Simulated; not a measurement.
# Ni3Sn: how settings move the results

This session on Ni3Sn sets out to sweep the mixing step.

Method: DFT PBE, scalar-relativistic, plane waves, PAW.

4 further runs of the same task are left out: 2 for a broken database entry, 1 that didn't finish, 1 set aside as unsound or not needed.

**1. Starting point**

The structure is cubic, space group Fm-3m (No. 225). The conventional cell has a = 5.980 Å, b = 5.980 Å, c = 5.980 Å, α = 90.00°, β = 90.00°, γ = 90.00°. Ni (site symmetry m-3m) has 8 Ni at 2.59 Å as nearest neighbours. Ni (site symmetry -43m) is surrounded by 4 Ni at 2.59 Å and 4 Sn at 2.59 Å. Sn (site symmetry m-3m) is surrounded by 8 Ni at 2.59 Å.

Structure file:

```
CELL_PARAMETERS angstrom
0.00000 2.99000 2.99000
2.99000 0.00000 2.99000
2.99000 2.99000 0.00000
ATOMIC_POSITIONS crystal
Ni 0.50000 0.50000 0.50000
Ni 0.25000 0.25000 0.25000
Ni 0.75000 0.75000 0.75000
Sn 0.00000 0.00000 0.00000
```

Source of the structure: the Crystallography Open Database. It is taken as it stands there.

**2. The base input**

The input, input.yaml:

```yaml
crystal:
  lattice:
    - [0.0, 2.99, 2.99]
    - [2.99, 0.0, 2.99]
    - [2.99, 2.99, 0.0]
  atoms:
    - { symbol: Ni, position: [0.5, 0.5, 0.5] }
    - { symbol: Ni, position: [0.25, 0.25, 0.25] }
    - { symbol: Ni, position: [0.75, 0.75, 0.75] }
    - { symbol: Sn, position: [0.0, 0.0, 0.0] }
basis:
  ecutwfc: 420
kpoints:
  mp_grid: { grid: [12, 12, 12] }
hamiltonian:
  xc: pbe
scf:
  occupations: { method: gaussian, width: 0.1 }
output:
  forces: true
  stress: true
  eigenvalues: true
  populations: true
  write_density: true
  write_potential: true
  elf: true
  volumetric_format: npy
```

It was run beforehand and gave: -5885.9633 eV/atom at zero smearing, pressure -3.26 GPa, largest force 0.000 eV/Å, no gap on the mesh, in 7 SCF cycles and 11 s.

**3. Mixing step: 0.05**

Changes to input.yaml since step 2:

```diff
@@ -18,2 +18,6 @@
   occupations: { method: gaussian, width: 0.1 }
+  mixing: { beta: 0.05 }
+  max_iter: 120
+  lower_state_search: "off"
+  initial_density: { chi_scale: 0, normalization: atom }
 output:
@@ -22,6 +26 @@
   eigenvalues: true
-  populations: true
-  write_density: true
-  write_potential: true
-  elf: true
-  volumetric_format: npy
```

Started as:

```bash
dft run input.yaml --threads 1 --pin off --max-ram 2560MiB --backend cpu --events-out ev --progress --plain --runs-dir out
```

Output, shortened:

```text
Warning: RAYON_NUM_THREADS=1 ignored (pool sized by the plan → 1); use --threads N
[...]
Pseudopotentials: kind: paw
Pseudopotential: Ni, paw, valence charge 18, recommended cutoff 420 eV (normal), Ni.paw
Pseudopotential: Sn, paw, valence charge 14, recommended cutoff 420 eV (normal), Sn.paw
Functional definition: PBE
[...]
Crystal: 4 atoms, lattice volume = 53.462 Å³
Basis set: ecut = 420 eV, 1037 PW (Γ), exchange–correlation on 60×60×60 points (8 copies of the dense FFT grid, shifted against one another)
Bands: 41, of which v1, the nominal top of the filled ones, is band 34 counted from 1 (33 counted from 0)
Symmetry: 48 space group operations
Space group: Fm-3m (ITA 225), of the structure as read, at distance tolerance 3.8e-5 Å
k-points: 72 of 1728
[...]
SCF iter   1: F=—  HF=-23545.552372 eV  |F-HF|=—  |Δ(HF+E_count)|=         —  Δρ=1.58e-1  dr2=1.07e1  ethr=3.10e-3  ⟨swp⟩=5.7  Hψ=9817  notcnv=0  defer=18
[...]
SCF iter  13: F=-23543.859758 eV  HF=-23543.859758 eV  |F-HF|=4.67e-8  |Δ(HF+E_count)|=   1.38e-8  Δρ=1.11e-5  dr2=5.04e-8  ethr=1.47e-10  ⟨swp⟩=9.2  Hψ=14164  notcnv=0
[...]
SCF converged after 13 iterations
Free energy (F): -23543.859758 eV
[...]
E sigma→0 (E₀):  -23543.853255 eV
Entropy (-TS):   -0.013006 eV (-3.251 meV/atom)
Fermi energy:    16.785268 eV
[...]
--- Forces (eV/Å), atoms counted from 1 ---
  atom   1  Ni     0.00000000    -0.00000000     0.00000000
  atom   2  Ni     0.00000000    -0.00000000    -0.00000000
  atom   3  Ni     0.00000000    -0.00000000     0.00000000
  atom   4  Sn    -0.00000000     0.00000000     0.00000000
[...]
--- Stress (GPa, compression-positive) ---
       -3.257337       0.000000       0.000000
        0.000000      -3.257337       0.000000
        0.000000      -0.000000      -3.257337
  P = ⅓ Tr σ = -3.2573 GPa (-32.573 kbar)
--- Band table (eV; the first three rows and the last of 72) ---
[...]
```

Wall time 11 s (1 thread of Arm Neoverse V1, shared host); peak memory 0.39 GiB.

This run gives -5885.9633 eV/atom at zero smearing, pressure -3.26 GPa and no gap on the mesh.

**4. Mixing step set to 0.1**

Changes to input.yaml since step 3:

```diff
@@ -18,3 +18,3 @@
   occupations: { method: gaussian, width: 0.1 }
-  mixing: { beta: 0.05 }
+  mixing: { beta: 0.1 }
   max_iter: 120
```

Started as:

```bash
dft run input.yaml --threads 1 --pin off --max-ram 2560MiB --backend cpu --events-out ev --progress --plain --runs-dir out
```

Output, shortened:

```text
Warning: RAYON_NUM_THREADS=1 ignored (pool sized by the plan → 1); use --threads N
[...]
[... 4 set-up lines as earlier in the session ...]
[...]
Crystal: 4 atoms, lattice volume = 53.462 Å³
Basis set: ecut = 420 eV, 1037 PW (Γ), exchange–correlation on 60×60×60 points (8 copies of the dense FFT grid, shifted against one another)
Bands: 41, of which v1, the nominal top of the filled ones, is band 34 counted from 1 (33 counted from 0)
[... 2 set-up lines as earlier in the session ...]
k-points: 72 of 1728
[...]
SCF iter   1: F=—  HF=-23545.552372 eV  |F-HF|=—  |Δ(HF+E_count)|=         —  Δρ=1.58e-1  dr2=1.07e1  ethr=3.10e-3  ⟨swp⟩=5.7  Hψ=9817  notcnv=0  defer=18
[...]
SCF iter  12: F=-23543.859758 eV  HF=-23543.859758 eV  |F-HF|=5.62e-8  |Δ(HF+E_count)|=   6.61e-8  Δρ=1.24e-5  dr2=5.96e-8  ethr=1.47e-10  ⟨swp⟩=10.8  Hψ=14974  notcnv=0
[...]
SCF converged after 12 iterations
Free energy (F): -23543.859758 eV
[...]
E sigma→0 (E₀):  -23543.853255 eV
Entropy (-TS):   -0.013006 eV (-3.252 meV/atom)
Fermi energy:    16.785336 eV
[...]
--- Forces (eV/Å), atoms counted from 1 ---
  atom   1  Ni     0.00000000    -0.00000000    -0.00000000
  atom   2  Ni     0.00000000    -0.00000000     0.00000000
  atom   3  Ni    -0.00000000    -0.00000000    -0.00000000
  atom   4  Sn    -0.00000000     0.00000000     0.00000000
[...]
--- Stress (GPa, compression-positive) ---
       -3.257889       0.000000      -0.000000
        0.000000      -3.257889       0.000000
        0.000000      -0.000000      -3.257889
  P = ⅓ Tr σ = -3.2579 GPa (-32.579 kbar)
--- Band table (eV; the first three rows and the last of 72) ---
[...]
```

Wall time 10 s (1 thread of Arm Neoverse V1, shared host); peak memory 0.39 GiB.

Read-out: -5885.9633 eV/atom at zero smearing, pressure -3.26 GPa and no gap on the mesh.

**5. Mixing step set to 0.2**

Changes to input.yaml since step 4:

```diff
@@ -18,3 +18,3 @@
   occupations: { method: gaussian, width: 0.1 }
-  mixing: { beta: 0.1 }
+  mixing: { beta: 0.2 }
   max_iter: 120
```

Started as:

```bash
dft run input.yaml --threads 1 --pin off --max-ram 2560MiB --backend cpu --events-out ev --progress --plain --runs-dir out
```

Output, shortened:

```text
Warning: RAYON_NUM_THREADS=1 ignored (pool sized by the plan → 1); use --threads N
[...]
[... 4 set-up lines as earlier in the session ...]
[...]
Crystal: 4 atoms, lattice volume = 53.462 Å³
Basis set: ecut = 420 eV, 1037 PW (Γ), exchange–correlation on 60×60×60 points (8 copies of the dense FFT grid, shifted against one another)
Bands: 41, of which v1, the nominal top of the filled ones, is band 34 counted from 1 (33 counted from 0)
[... 2 set-up lines as earlier in the session ...]
k-points: 72 of 1728
[...]
SCF iter   1: F=—  HF=-23545.552372 eV  |F-HF|=—  |Δ(HF+E_count)|=         —  Δρ=1.58e-1  dr2=1.07e1  ethr=3.10e-3  ⟨swp⟩=5.7  Hψ=9817  notcnv=0  defer=18
[...]
SCF iter  12: F=-23543.859758 eV  HF=-23543.859758 eV  |F-HF|=3.02e-8  |Δ(HF+E_count)|=   1.41e-8  Δρ=8.29e-6  dr2=2.87e-8  ethr=1.47e-10  ⟨swp⟩=9.9  Hψ=12998  notcnv=0
[...]
SCF converged after 12 iterations
Free energy (F): -23543.859758 eV
[...]
E sigma→0 (E₀):  -23543.853255 eV
Entropy (-TS):   -0.013006 eV (-3.251 meV/atom)
Fermi energy:    16.785305 eV
[...]
--- Forces (eV/Å), atoms counted from 1 ---
  atom   1  Ni     0.00000000     0.00000000    -0.00000000
  atom   2  Ni    -0.00000000     0.00000000    -0.00000000
  atom   3  Ni    -0.00000000    -0.00000000    -0.00000000
  atom   4  Sn    -0.00000000     0.00000000    -0.00000000
[...]
--- Stress (GPa, compression-positive) ---
       -3.257681       0.000000       0.000000
        0.000000      -3.257681       0.000000
        0.000000       0.000000      -3.257681
  P = ⅓ Tr σ = -3.2577 GPa (-32.577 kbar)
--- Band table (eV; the first three rows and the last of 72) ---
[...]
```

It took 11 s on 1 thread of Arm Neoverse V1, shared host; peak memory 0.39 GiB.

Read-out: -5885.9633 eV/atom at zero smearing, pressure -3.26 GPa and no gap on the mesh.

**6. Mixing step set to 0.8**

Changes to input.yaml since step 5:

```diff
@@ -18,3 +18,3 @@
   occupations: { method: gaussian, width: 0.1 }
-  mixing: { beta: 0.2 }
+  mixing: { beta: 0.8 }
   max_iter: 120
```

Started as:

```bash
dft run input.yaml --threads 1 --pin off --max-ram 2560MiB --backend cpu --events-out ev --progress --plain --runs-dir out
```

Output, shortened:

```text
Warning: RAYON_NUM_THREADS=1 ignored (pool sized by the plan → 1); use --threads N
[...]
[... 4 set-up lines as earlier in the session ...]
[...]
Crystal: 4 atoms, lattice volume = 53.462 Å³
Basis set: ecut = 420 eV, 1037 PW (Γ), exchange–correlation on 60×60×60 points (8 copies of the dense FFT grid, shifted against one another)
Bands: 41, of which v1, the nominal top of the filled ones, is band 34 counted from 1 (33 counted from 0)
[... 2 set-up lines as earlier in the session ...]
k-points: 72 of 1728
[...]
SCF iter   1: F=—  HF=-23545.552372 eV  |F-HF|=—  |Δ(HF+E_count)|=         —  Δρ=1.58e-1  dr2=1.07e1  ethr=3.10e-3  ⟨swp⟩=5.7  Hψ=9817  notcnv=0  defer=18
[...]
SCF iter  11: F=-23543.859758 eV  HF=-23543.859758 eV  |F-HF|=2.13e-8  |Δ(HF+E_count)|=   5.01e-8  Δρ=7.59e-6  dr2=2.41e-8  ethr=1.47e-10  ⟨swp⟩=9.8  Hψ=15027  notcnv=0
[...]
SCF converged after 11 iterations
Free energy (F): -23543.859758 eV
[...]
E sigma→0 (E₀):  -23543.853255 eV
Entropy (-TS):   -0.013006 eV (-3.251 meV/atom)
Fermi energy:    16.785320 eV
[...]
--- Forces (eV/Å), atoms counted from 1 ---
  atom   1  Ni     0.00000000     0.00000000     0.00000000
  atom   2  Ni     0.00000000    -0.00000000     0.00000000
  atom   3  Ni    -0.00000000    -0.00000000    -0.00000000
  atom   4  Sn    -0.00000000     0.00000000     0.00000000
[...]
--- Stress (GPa, compression-positive) ---
       -3.257846       0.000000      -0.000000
        0.000000      -3.257846      -0.000000
       -0.000000       0.000000      -3.257846
  P = ⅓ Tr σ = -3.2578 GPa (-32.578 kbar)
--- Band table (eV; the first three rows and the last of 72) ---
[...]
```

It took 11 s on 1 thread of Arm Neoverse V1, shared host; peak memory 0.39 GiB.

Read-out: -5885.9633 eV/atom at zero smearing, pressure -3.26 GPa and no gap on the mesh.

**7. Mixing step set to 1**

Changes to input.yaml since step 6:

```diff
@@ -18,3 +18,3 @@
   occupations: { method: gaussian, width: 0.1 }
-  mixing: { beta: 0.8 }
+  mixing: { beta: 1.0 }
   max_iter: 120
```

Started as:

```bash
dft run input.yaml --threads 1 --pin off --max-ram 2560MiB --backend cpu --events-out ev --progress --plain --runs-dir out
```

Output, shortened:

```text
Warning: RAYON_NUM_THREADS=1 ignored (pool sized by the plan → 1); use --threads N
[...]
[... 4 set-up lines as earlier in the session ...]
[...]
Crystal: 4 atoms, lattice volume = 53.462 Å³
Basis set: ecut = 420 eV, 1037 PW (Γ), exchange–correlation on 60×60×60 points (8 copies of the dense FFT grid, shifted against one another)
Bands: 41, of which v1, the nominal top of the filled ones, is band 34 counted from 1 (33 counted from 0)
[... 2 set-up lines as earlier in the session ...]
k-points: 72 of 1728
[...]
SCF iter   1: F=—  HF=-23545.552372 eV  |F-HF|=—  |Δ(HF+E_count)|=         —  Δρ=1.58e-1  dr2=1.07e1  ethr=3.10e-3  ⟨swp⟩=5.7  Hψ=9817  notcnv=0  defer=18
[...]
SCF iter  12: F=-23543.859758 eV  HF=-23543.859758 eV  |F-HF|=2.04e-8  |Δ(HF+E_count)|=   2.55e-9  Δρ=7.14e-6  dr2=2.06e-8  ethr=1.47e-10  ⟨swp⟩=9.9  Hψ=13494  notcnv=0
[...]
SCF converged after 12 iterations
Free energy (F): -23543.859758 eV
[...]
E sigma→0 (E₀):  -23543.853255 eV
Entropy (-TS):   -0.013006 eV (-3.251 meV/atom)
Fermi energy:    16.785314 eV
[...]
--- Forces (eV/Å), atoms counted from 1 ---
  atom   1  Ni     0.00000000    -0.00000000    -0.00000000
  atom   2  Ni    -0.00000000     0.00000000    -0.00000000
  atom   3  Ni     0.00000000     0.00000000     0.00000000
  atom   4  Sn    -0.00000000    -0.00000000     0.00000000
[...]
--- Stress (GPa, compression-positive) ---
       -3.257775       0.000000       0.000000
       -0.000000      -3.257775       0.000000
        0.000000      -0.000000      -3.257775
  P = ⅓ Tr σ = -3.2578 GPa (-32.578 kbar)
--- Band table (eV; the first three rows and the last of 72) ---
[...]
```

Run time: 11 s. Hardware: 1 thread of Arm Neoverse V1, shared host; peak memory 0.39 GiB.

Read-out: -5885.9633 eV/atom at zero smearing, pressure -3.26 GPa and no gap on the mesh.

**8. The sweep of the mixing step side by side**

Each run starts from the atoms' densities, without the program's better default start.

| mixing step | converged | SCF cycles | energy above the lowest (meV/atom) | CPU time |
| --- | --- | --- | --- | --- |
| 0.05 | yes | 13 | 0.00 | 11 s |
| 0.1 | yes | 12 | 0.00 | 10 s |
| 0.2 | yes | 12 | 0.00 | 11 s |
| 0.8 | yes | 11 | 0.00 | 11 s |
| 1 | yes | 12 | 0.00 | 11 s |

CPU times come from a shared host, so they are rough.

Residual dr2 (eV) at cycles 1, 3, 5 and 9:

```csv
mixing step,1,3,5,9
0.05,1.1e+01,6.9e-01,1.4e+00,5.5e-05
0.1,1.1e+01,7.1e-01,2.5e-01,2.8e-05
0.2,1.1e+01,7.3e-01,8.0e-02,2.3e-06
0.8,1.1e+01,1.2e+00,8.6e-02,7.3e-06
1,1.1e+01,2.0e+00,1.0e-01,1.0e-05
```

**9. What came out**

| quantity | value |
| --- | --- |
| fewest cycles, mixing step | 11 with 0.8 |

What this shows: Cycles by mixing step: 11 for 0.8, up to 13 for 0.05. The converged energies agree, as they must where the state is the same. The default mixer learns its step from the history of residuals, so the typed step mostly sets the first cycles. Spin polarisation is off in the runs that give these values; a magnetic solution could lie lower.
